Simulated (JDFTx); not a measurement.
TePd in JDFTx: convergence with rho ratio

Input of the first run (rho ratio 4); the others differ in this setting and in those tied to it:

Contents of TePd.in:

```
lattice \
    7.8463318421    -3.9231659210     0.0000000000 \
    0.0000000000     6.7951227018     0.0000000000 \
    0.0000000000     0.0000000000    10.7183376063
coords-type Cartesian
ion Te     4.3989243291     2.4850375282     7.9860832937 1
ion Te     0.1232344879     4.7997892814     2.2418582121 1
ion Pd     0.2044165603    -0.3527959756     5.2489842925 1
ion Pd    -0.4479784702    -0.0178711727    -0.1956954080 1

ion-species pseudo/Te.upf
ion-species pseudo/Pd.upf
elec-cutoff 41
elec-ex-corr lda-PW
kpoint-folding 3 3 2
elec-smearing Fermi 0.0018374661
elec-n-bands 44
electronic-SCF nIterations 100 energyDiffThreshold 1e-09
electronic-minimize nIterations 30 energyDiffThreshold 1e-7
forces-output-coords Cartesian

dump-name run.$VAR
dump End Ecomponents EigStats BandEigs Kpoints Forces Stress
```

Potentials or basis: PseudoDojo-SR-LDA-0.4.1-standard with smoothed tails.

The run is started by

```console
$ jdftx -c 1 -i TePd.in -o TePd.out
```

The cell isn't the ideal one: atoms moved at random, drawn with an rms of 0.15 Å.

Hardware: 1 thread of Arm Neoverse V2 (shared host).

```tsv
rho ratio	energy less the tightest run, at zero smearing (meV/atom)	SCF cycles	CPU time (s)	peak memory (GiB)
4	0.00	13	160	0.19
5	0.00	13	160	0.2
6	0.00	13	160	0.19
8	0.00	13	160	0.21
10	0.00	13	160	0.22
```

Against the tightest run, the energy stays within 1 meV/atom from 4 on. The tightest run that finished is the yardstick and may itself not be fully converged.

Caveat, for the tightest run too: the k mesh is coarse (spacing up to 0.58 Å⁻¹), so the values aren't converged. The run has no spin-orbit coupling, so splittings on Te are missing.
